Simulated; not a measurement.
# Ta2H: one cell under several functionals

Aim: hold the geometry of Ta2H and change the functional (LDA, PBEsol, PBE), with LAPW and PAW, to see how pressure and electronic structure move.

Method: DFT, scalar-relativistic, functionals as named in each step.

## 1. The structure to begin with

Symmetry: C222, No. 21, orthorhombic system. The conventional cell has a = 3.441 Å, b = 4.743 Å, c = 4.759 Å, α = 90.00°, β = 90.00°, γ = 90.00°. Around Ta (site symmetry 2) lie 2 H at 1.93 Å. Around H (site symmetry 222) lie 4 Ta at 1.93 Å.

Structure file:

```
Ta H
1.0
     1.72050   -2.37147    0.00000
     1.72050    2.37147    0.00000
     0.00000    0.00000    4.75857
Ta H
2 1
Cartesian
  0.8602 1.1857 1.2590
  0.8602 -1.1857 3.4996
  0.0000 0.0000 0.0000
```

Atoms are numbered in the order of the input: Ta1, Ta2, H3.

## 2. LDA, LAPW

input.yaml

```yaml
crystal:
  lattice:
    - [1.7204951073, -2.3714690318, 0.0]
    - [1.7204951073, 2.3714690318, 0.0]
    - [0.0, 0.0, 4.75856939]
  atoms:
    - { symbol: Ta, position: [0.0, 0.5, 0.26456977] }
    - { symbol: Ta, position: [0.5, 0.0, 0.73543023] }
    - { symbol: H, position: [0.0, 0.0, 0.0] }
kpoints:
  mp_grid: { grid: [15, 15, 9] }
  band_path:
    path:
      - [0.0, 0.0, 0.0]
      - [-0.5, 0.5, 0.0]
      - [-0.3815866944, 0.6184133056, 0.0]
      - [0.3815866944, 0.3815866944, 0.0]
      - [0.0, 0.0, 0.0]
      - [0.0, 0.0, 0.5]
      - [0.3815866944, 0.3815866944, 0.5]
      - [-0.3815866944, 0.6184133056, 0.5]
      - [-0.5, 0.5, 0.5]
    npoints: 5
scf:
  occupations: { method: fermi_dirac, width: 0.03 }
hamiltonian:
  xc: lda
  pseudopotentials: { kind: all_electron, lapw: { basis_error: 0.001 } }
output:
  forces: true
  stress: true
  eigenvalues: true
```

On the command line:

```console
$ dft run input.yaml --threads 1 --pin off --max-ram 4096MiB --backend cpu --events-out ev --progress --plain --runs-dir out
```

## 3. LDA, PAW

Changes to input.yaml since step 2:

```diff
@@ -27,3 +27,3 @@
   xc: lda
-  pseudopotentials: { kind: all_electron, lapw: { basis_error: 0.001 } }
+  pseudopotentials: { kind: paw }
 output:
@@ -32 +32,2 @@
   eigenvalues: true
+  efg: { contact_densities: true }
```

## 4. PBEsol, LAPW

Changes to input.yaml since step 3:

```diff
@@ -26,4 +26,4 @@
 hamiltonian:
-  xc: lda
-  pseudopotentials: { kind: paw }
+  xc: pbesol
+  pseudopotentials: { kind: all_electron, lapw: { basis_error: 0.001 } }
 output:
@@ -32,2 +32 @@
   eigenvalues: true
-  efg: { contact_densities: true }
```

## 5. PBEsol, PAW

Changes to input.yaml since step 4:

```diff
@@ -27,3 +27,3 @@
   xc: pbesol
-  pseudopotentials: { kind: all_electron, lapw: { basis_error: 0.001 } }
+  pseudopotentials: { kind: paw }
 output:
@@ -32 +32,6 @@
   eigenvalues: true
+  efg: { contact_densities: true }
+  write_density: true
+  write_potential: true
+  elf: true
+  volumetric_format: npy
```

## 6. PBE, LAPW

Changes to input.yaml since step 5:

```diff
@@ -26,4 +26,4 @@
 hamiltonian:
-  xc: pbesol
-  pseudopotentials: { kind: paw }
+  xc: pbe
+  pseudopotentials: { kind: all_electron, lapw: { basis_error: 0.001 } }
 output:
@@ -32,6 +32 @@
   eigenvalues: true
-  efg: { contact_densities: true }
-  write_density: true
-  write_potential: true
-  elf: true
-  volumetric_format: npy
```

## 7. PBE, PAW

Changes to input.yaml since step 6:

```diff
@@ -27,3 +27,3 @@
   xc: pbe
-  pseudopotentials: { kind: all_electron, lapw: { basis_error: 0.001 } }
+  pseudopotentials: { kind: paw }
 output:
@@ -32 +32,2 @@
   eigenvalues: true
+  efg: { contact_densities: true }
```

(Steps that only read results are left out.)

What does the calculation give? Wanted: pressure, LDA; pressure, PBEsol; pressure, PBE.

The runs gave:

| quantity | value |
| --- | --- |
| pressure, LDA (LAPW) | -8.76 GPa |
| pressure, PBEsol (LAPW) | -4.25 GPa |
| pressure, PBE (LAPW) | 2.17 GPa |

In words: LAPW pressures run LDA (-8.8 GPa) < PBEsol (-4.2 GPa) < PBE (2.2 GPa); a lower pressure means a smaller equilibrium volume. Over the pairs set side by side here (LDA, PBEsol, PBE), PAW stays within 0.04 GPa of LAPW. Spin-orbit coupling is left out, though the cell holds Ta; in elements this heavy it can shift bands and gaps by tenths of an eV.

Timing: 6 timed runs behind this (inputs of 3 atoms) needed 51 s to 16 min of wall time each (median 7.4 min), on one thread of AMD EPYC (Zen 3). The hosts were shared with other jobs. The program was a development build.
